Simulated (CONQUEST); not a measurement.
# VPbO3 (Pm-3m) in CONQUEST: reference runs

How does VPbO3 come out in PBE? The cell is run as given and disturbed.

Everything below comes from runs of CONQUEST 1.3. Logs are shortened: lines on timing, memory, paths and dates and some standing lists are left out, and cuts for length are marked.

### Step 1. The structure

It takes space group Pm-3m (No. 221, cubic). The conventional cell has a = 3.933 Å, b = 3.933 Å, c = 3.933 Å, α = 90.00°, β = 90.00°, γ = 90.00°. Around Pb (site symmetry m-3m) lie 12 O at 2.78 Å. V (site symmetry m-3m) is surrounded by 6 O at 1.97 Å. O (site symmetry 4/mmm) is surrounded by 2 V at 1.97 Å.

The cell comes from a database or a generator and needn't be the stable form of this composition.

### Step 2. Single point, PBE, collinear spin, ferromagnetic start

The input, Conquest_input:

```
IO.Title VPbO3
IO.Coordinates coords.dat
IO.FractionalAtomicCoords T
IO.Iprint 2
IO.Iprint_init 1
General.NumberOfSpecies 3
General.PseudopotentialType hamann
AtomMove.TypeOfRun static
AtomMove.FullStress T
Grid.GridCutoff 150
DM.SolutionMethod diagon
Diag.MPMesh T
Diag.GammaCentred T
Diag.MPMeshX 7
Diag.MPMeshY 7
Diag.MPMeshZ 7
Diag.kT 0.00183747
minE.SCTolerance 1e-6
SC.MaxIters 100
IO.AtomChargeOutput T
Spin.SpinPolarised T
Spin.FixSpin F
SC.LinearMixingFactor 0.3
SC.MaxPulay 8
IO.DumpChargeDensity T
IO.DumpESPot T
%block ChemicalSpeciesLabel
1 207.200 Pb
2 50.940 V
3 16.000 O
%endblock
%block Pb
Atom.SpinNeUp 7.0000
Atom.SpinNeDn 7.0000
%endblock
%block V
Atom.SpinNeUp 7.5000
Atom.SpinNeDn 5.5000
%endblock
%block O
Atom.SpinNeUp 3.0000
Atom.SpinNeDn 3.0000
%endblock
```

The input, coords.dat:

```
    7.4314840454     0.0000000000     0.0000000000
    0.0000000000     7.4314840454     0.0000000000
    0.0000000000     0.0000000000     7.4314840454
5
  0.0000000000   0.0000000000   0.0000000000 1 T T T
  0.5000000000   0.5000000000   0.5000000000 2 T T T
  0.5000000000   0.0000000000   0.5000000000 3 T T T
  0.0000000000   0.5000000000   0.5000000000 3 T T T
  0.5000000000   0.5000000000   0.0000000000 3 T T T
```

Potentials or basis: PseudoDojo NC PBE, DZP, grid cutoff 150 Ha.

Launch:

```
OMP_NUM_THREADS=1 Conquest
```

The log of the run:

```text
Simulation cell dimensions:     7.4315 a0 x     7.4315 a0 x     7.4315 a0

      Atomic coordinates (a0)
         Atom         X         Y         Z  Species
            1    0.0000    0.0000    0.0000        1
            2    3.7157    3.7157    3.7157        2
            3    3.7157    0.0000    3.7157        3
            4    0.0000    3.7157    3.7157        3
            5    3.7157    3.7157    0.0000        3

         Monkhorst-Pack mesh:   7 x   7 x   7 gamma-centred
        This calculation includes non-local pseudopotentials,
         with a maximum core radius of      7.77591621

    Job title: VPbO3
    Job to be run: static calculation

    Ground state search:
      Support functions represented with PAO basis
      1:1 PAO to SF mapping
      Spin-polarised electrons; population difference free
      Solving for the K matrix using diagonalisation
      Using Fermi-Dirac smearing

    Integration grid size:     48 x   48 x   48

    Integration grid spacing:  0.155 a0 x 0.155 a0 x 0.155 a0

    Number of species:  3
    --------------------------------------------------------
    |   #  mass (au)  Charge (e)  SF Rad (a0)  NSF  Label  |
    --------------------------------------------------------
    |   1    207.200      14.000        7.741   18  Pb     |
    |   2     50.940      13.000        8.051   19  V      |
    |   3     16.000       6.000        5.109   13  O      |
    --------------------------------------------------------
          SCF tolerance:                 0.00000100
          SCF iterations:               100

    The functional used will be GGA PBE96

           radial cut-off to be used is taken to be max PAO cut-off radius for this species:    7.541172

           greatest ang. mom. for making density from PAOs:  2

           radial cut-off to be used is taken to be max PAO cut-off radius for this species:    7.775916

           greatest ang. mom. for making density from PAOs:  2

           radial cut-off to be used is taken to be max PAO cut-off radius for this species:    4.914330

           greatest ang. mom. for making density from PAOs:  2
    Minimum blocs/proc is     1728. Maximum blocs/proc is     1728
    set_atom_dens: In set_atomic_density, electrons (spin=1):      23.500000000000
    set_atom_dens: In set_atomic_density, electrons (spin=2):      21.500000000000
 matrix_size & matrix_size_padH =           76          76

    Screened ion int: energy:    -150.157636578934 Ha

    new_SC_potl: Starting.  Tolerance:  0.10000E-05

    PulayMixSC: Starting Pulay mixing, A_up =  0.300 A_dn =  0.300
    PulayMixSC: Spin populations are to be relaxed.
          Harris-Foulkes Energy            :      -194.052807612316826 Ha
          GroundState Energy (E-(1/2)TS)   :      -194.053186881373193 Ha
          Free Energy (E-TS)               :      -194.053566150429532 Ha
          DFT Total Energy                 :      -193.360076404120036 Ha
          Total number of electrons        :        45.000000000001009
          Number of electrons spin up      :        23.500000000001730
          Number of electrons spin down    :        21.499999999999282
          Spin polarisation (NeUP - NeDN)  :         2.000000000002448
    PulayMixSC: Pulay iteration     1 residual:              0.95279E-02
          Harris-Foulkes Energy            :      -193.901799838671991 Ha
          GroundState Energy (E-(1/2)TS)   :      -193.902214849286338 Ha
          Free Energy (E-TS)               :      -193.902629859900685 Ha
          DFT Total Energy                 :      -193.617610661692652 Ha
          Total number of electrons        :        45.000008720362239
          Number of electrons spin up      :        23.350004262192613
          Number of electrons spin down    :        21.650004458169626
          Spin polarisation (NeUP - NeDN)  :         1.699999804022987
    PulayMixSC: Pulay iteration     2 residual:              0.56863E-02
          Harris-Foulkes Energy            :      -193.875323489421277 Ha
          GroundState Energy (E-(1/2)TS)   :      -193.875703279573230 Ha
          Free Energy (E-TS)               :      -193.876083069725212 Ha
          DFT Total Energy                 :      -193.827410186942501 Ha
          Total number of electrons        :        45.000012951698679
          Number of electrons spin up      :        23.269065353417020
          Number of electrons spin down    :        21.730947598281659
          Spin polarisation (NeUP - NeDN)  :         1.538117755135360
    PulayMixSC: Pulay iteration     3 residual:              0.32528E-02
          Harris-Foulkes Energy            :      -193.866277338554710 Ha
          GroundState Energy (E-(1/2)TS)   :      -193.866702012867137 Ha
          Free Energy (E-TS)               :      -193.867126687179564 Ha
          DFT Total Energy                 :      -193.864037063066689 Ha
          Total number of electrons        :        45.000019512921668
          Number of electrons spin up      :        23.149948504603952
          Number of electrons spin down    :        21.850071008317720
          Spin polarisation (NeUP - NeDN)  :         1.299877496286232
    PulayMixSC: Pulay iteration     4 residual:              0.16770E-02
          Harris-Foulkes Energy            :      -193.866388760314351 Ha
          GroundState Energy (E-(1/2)TS)   :      -193.866828456866642 Ha
          Free Energy (E-TS)               :      -193.867268153418934 Ha
          DFT Total Energy                 :      -193.865980994755233 Ha
          Total number of electrons        :        45.000027905078596
          Number of electrons spin up      :        22.991606250016144
          Number of electrons spin down    :        22.008421655062453
          Spin polarisation (NeUP - NeDN)  :         0.983184594953691
    PulayMixSC: Pulay iteration     5 residual:              0.29357E-03
          Harris-Foulkes Energy            :      -193.866347132743869 Ha
          GroundState Energy (E-(1/2)TS)   :      -193.866791962315062 Ha
          Free Energy (E-TS)               :      -193.867236791886228 Ha
          DFT Total Energy                 :      -193.866132196694110 Ha
          Total number of electrons        :        45.000028182830803
          Number of electrons spin up      :        22.974130633165505
          Number of electrons spin down    :        22.025897549665299
          Spin polarisation (NeUP - NeDN)  :         0.948233083500206
    PulayMixSC: Pulay iteration     6 residual:              0.18984E-03
          Harris-Foulkes Energy            :      -193.866302928471725 Ha
          GroundState Energy (E-(1/2)TS)   :      -193.866746984784328 Ha
          Free Energy (E-TS)               :      -193.867191041096930 Ha
          DFT Total Energy                 :      -193.866241874000281 Ha
          Total number of electrons        :        45.000027634089626
          Number of electrons spin up      :        22.972455980271786
          Number of electrons spin down    :        22.027571653817841
          Spin polarisation (NeUP - NeDN)  :         0.944884326453945
    PulayMixSC: Pulay iteration     7 residual:              0.13150E-03
          Harris-Foulkes Energy            :      -193.866314692825824 Ha
          GroundState Energy (E-(1/2)TS)   :      -193.866759666113552 Ha
          Free Energy (E-TS)               :      -193.867204639401280 Ha
          DFT Total Energy                 :      -193.866250317163946 Ha
          Total number of electrons        :        45.000027586241586
          Number of electrons spin up      :        22.971910225089385
          Number of electrons spin down    :        22.028117361152205
          Spin polarisation (NeUP - NeDN)  :         0.943792863937180
    PulayMixSC: Pulay iteration     8 residual:              0.10730E-03
          Harris-Foulkes Energy            :      -193.866328060447017 Ha
          GroundState Energy (E-(1/2)TS)   :      -193.866771248145000 Ha
          Free Energy (E-TS)               :      -193.867214435842982 Ha
          DFT Total Energy                 :      -193.866265137914695 Ha
          Total number of electrons        :        45.000027765359874
          Number of electrons spin up      :        22.966407942208548
          Number of electrons spin down    :        22.033619823151323
          Spin polarisation (NeUP - NeDN)  :         0.932788119057225
    PulayMixSC: Pulay iteration     9 residual:              0.88336E-04
          Harris-Foulkes Energy            :      -193.866321592688223 Ha
          GroundState Energy (E-(1/2)TS)   :      -193.866763487765724 Ha
          Free Energy (E-TS)               :      -193.867205382843224 Ha
          DFT Total Energy                 :      -193.866323304782270 Ha
          Total number of electrons        :        45.000028043037531
          Number of electrons spin up      :        22.960227618280477
          Number of electrons spin down    :        22.039800424757054
          Spin polarisation (NeUP - NeDN)  :         0.920427193523423
    PulayMixSC: Pulay iteration    10 residual:              0.47161E-04
          Harris-Foulkes Energy            :      -193.866336583183454 Ha
          GroundState Energy (E-(1/2)TS)   :      -193.866773753430778 Ha
          Free Energy (E-TS)               :      -193.867210923678130 Ha
          DFT Total Energy                 :      -193.866335103910956 Ha
          Total number of electrons        :        45.000027300340363
          Number of electrons spin up      :        22.949167194773445
          Number of electrons spin down    :        22.050860105566922
          Spin polarisation (NeUP - NeDN)  :         0.898307089206522
    PulayMixSC: Pulay iteration    11 residual:              0.14147E-04
          Harris-Foulkes Energy            :      -193.866337135983173 Ha
          GroundState Energy (E-(1/2)TS)   :      -193.866773900114993 Ha
          Free Energy (E-TS)               :      -193.867210664246784 Ha
          DFT Total Energy                 :      -193.866337141787881 Ha
          Total number of electrons        :        45.000027470256555
          Number of electrons spin up      :        22.948136463016230
          Number of electrons spin down    :        22.051891007240322
          Spin polarisation (NeUP - NeDN)  :         0.896245455775908
    PulayMixSC: Pulay iteration    12 residual:              0.33891E-05
          Harris-Foulkes Energy            :      -193.866337170464902 Ha
          GroundState Energy (E-(1/2)TS)   :      -193.866773908500221 Ha
          Free Energy (E-TS)               :      -193.867210646535540 Ha
          DFT Total Energy                 :      -193.866337173905208 Ha
          Total number of electrons        :        45.000027358201891
          Number of electrons spin up      :        22.948176728979600
          Number of electrons spin down    :        22.051850629222287
          Spin polarisation (NeUP - NeDN)  :         0.896326099757314
    PulayMixSC: Pulay iteration    13 residual:              0.21077E-05
          Harris-Foulkes Energy            :      -193.866337736484894 Ha
          GroundState Energy (E-(1/2)TS)   :      -193.866774235180117 Ha
          Free Energy (E-TS)               :      -193.867210733875368 Ha
          DFT Total Energy                 :      -193.866337736459570 Ha
          Total number of electrons        :        45.000027249212323
          Number of electrons spin up      :        22.947600689060582
          Number of electrons spin down    :        22.052426560151737
          Spin polarisation (NeUP - NeDN)  :         0.895174128908845
    PulayMixSC: Pulay iteration    14 residual:              0.56039E-06
    PulayMixSC: Reached SCF tolerance of  0.56039E-06 after     14 iterations
      | Number of electrons (u/d)=        22.947601       22.052427
      |* band energy as 2Tr[K.H] =       -36.289415222701948 Ha
      |  screened ion-ion energy =      -150.157636578933563 Ha
      |  Ha correction           =        -0.336973752507007 Ha
      |  XC correction           =        -7.082316660056208 Ha
      | GS Energy as E-(1/2)TS   =      -193.866774235180117 Ha
      | Free Energy as E-TS      =      -193.867210733875368 Ha
      |* Harris-Foulkes energy   =      -193.866337736484894 Ha
      |* DFT total energy        =      -193.866337736459570 Ha
      |  estimated accuracy      =        -0.000000000025324 Ha

    force: Forces on atoms (Ha/a0)
    force:  Atom   X              Y              Z
    force:     1   0.0000000000  -0.0000000000  -0.0000000000
    force:     2  -0.0000000000  -0.0000000000  -0.0000000000
    force:     3  -0.0000000000   0.0000000000   0.0000000000
    force:     4   0.0000000000   0.0000000000   0.0000000000
    force:     5  -0.0000000000   0.0000000000  -0.0000000000

    force: Maximum force :        0.00000000(Ha/a0) on atom         2 in z direction
    force: Force Residual:        0.00000000 Ha/a0
    force: Total stress:          2.64248893     0.00000000     0.00000000 GPa
                             0.00000000     2.64248893     0.00000000
                             0.00000000     0.00000000     2.64248893
    force: Average pressure:     -2.64248893 GPa

    force: Finished force
    get_E_and_F: Change in energy during last step of electronic optimisation: -0.56602E-06

    BIBLIOGRAPHY: Please consider citing the following references in the conquest.bib file

    CONQUEST:         Bowler2002pt, Miyazaki2004, Nakata2020
    Basis:            Bowler2019
    DM:               Bowler:2006xr
    Pseudopotentials: Hamann2013, Bowler2019
    XC functional:    Perdew1996
```

It took 4.4 min on 1 thread of INTEL XEON PLATINUM 8581C at 2.30GHz (Emerald Rapids), shared host; peak memory 1.3 GiB.

Results:

```
Free energy            : -5275.3956 eV
Pressure               : -2.6 GPa
Band gap on the k mesh : none (metal or under the smearing width)
Net moment             : 0.90 μB per cell
Site moments           : Pb -0.02; V +1.06; O -0.05 μB
Mulliken charges       : Pb +1.21; V +1.19; O -0.80 e
```

Levels at points of the mesh, in eV from the Fermi level:
Spin up:
| k point | band 21 | band 22 | band 23 | band 24 | band 25 | band 26 |
| --- | --- | --- | --- | --- | --- | --- |
| (0.00, 0.00, 0.00) | -2.47 | -2.47 | -1.25 | -1.25 | -1.25 | 0.89 |
Spin down:
```csv
k point,band 19,band 20,band 21,band 22,band 23,band 24,band 25,band 26
"(0.00, 0.00, 0.00)",-2.88,-2.52,-2.52,-2.52,-0.09,-0.09,-0.09,1.47
```

Caveat: Mulliken charges move with the basis; the basis of atomic orbitals isn't converged, which shifts pressures, moduli and gaps; semilocal functionals often make such compounds metallic where correlation or magnetic order opens a gap, which also shifts bond lengths.

(Continued in part 2 of 2.)
